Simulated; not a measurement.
The system is PtSe2 (Sudovikovite).

```
CELL_PARAMETERS angstrom
3.72400 0.00000 0.00000
-1.86200 3.22508 0.00000
0.00000 0.00000 5.06200
ATOMIC_POSITIONS crystal
Pt 0.00000 0.00000 0.00000
Se 0.66667 0.33333 0.75000
Se 0.33333 0.66667 0.25000
```

- Program: an electronic-structure code
- Task: relaxation of cell and atoms
- Functional: RPBE
- Potentials or basis: built-in PAW
- Cutoff: 420 eV (not typed: the program's choice for these potentials)
- k mesh: 8 × 8 × 5
- Occupations: fermi-dirac, width 0.05 eV
- Spin: no spin polarisation

At the start: volume 20.27 Å³/atom.

Task: Where does the relaxation end?

Result: It ends after 23 steps and the volume is 32.83 Å³/atom (+62.0 %); space group P-3m1 (No. 164, to 0.05 Å).

Step by step:
```csv
step,energy change (eV),largest force (eV/Å),volume (Å³)
1,0.0000,0.6413,60.80
2,-0.1524,0.2587,69.00
3,-0.2018,0.0198,70.36
4,-0.2344,0.0457,72.11
5,-0.2438,0.0931,74.58
6,-0.2454,0.0059,74.59
7,-0.2454,0.0036,74.67
8,-0.2684,0.0017,74.67
9,-0.2918,0.0439,77.60
10,-0.3084,0.0345,80.49
11,-0.3177,0.0263,83.42
12,-0.3188,0.0026,84.91
13,-0.3262,0.0047,84.91
14,-0.3307,0.0016,86.85
15,-0.3348,0.0203,89.94
16,-0.3362,0.0272,92.67
17,-0.3362,0.0010,93.28
18,-0.3382,0.0017,93.28
19,-0.3386,0.0050,94.60
20,-0.3388,0.0092,96.90
21,-0.3387,0.0051,98.30
22,-0.3387,0.0009,98.49
23,-0.3393,0.0010,98.49
```

Final structure:
```yaml
crystal:
  lattice:
    - [3.77825, 0.00000, 0.00000]
    - [-1.88913, 3.27206, 0.00000]
    - [0.00000, 0.00000, 7.96653]
  atoms:
    - { symbol: Pt, position: [0.00000, 0.00000, 0.00000] }
    - { symbol: Se, position: [0.66667, 0.33333, 0.83559] }
    - { symbol: Se, position: [0.33333, 0.66667, 0.16441] }
```

Caveat: the volume moved by over 15 %; the plane-wave basis is chosen anew once the cell has moved, so the energies of steps on either side of that aren't comparable; this functional lacks dispersion, which binds the layers, so the pressure and a relaxed spacing across them are unreliable, and here the layers came unbound; the volume moved by +62 % from the deposited cell, more than functionals usually miss; the PAW data sets come from PBE, with cores solved anew for the run's functional, which leaves a small shift of forces and pressure.

Time and hardware: the RPBE cell relaxation behind this (3 atoms in its input) needed 3.7 min of wall time on 2 threads of Intel Xeon at 2.5 GHz (Skylake/Cascade Lake), with a peak memory of 0.48 GiB. The command was `dft run input.yaml --threads 2 --pin off --max-ram 5632MiB --backend cpu --events-out ev --progress --plain --runs-dir out`. The host was shared, so the time is rough. The program was a development build.
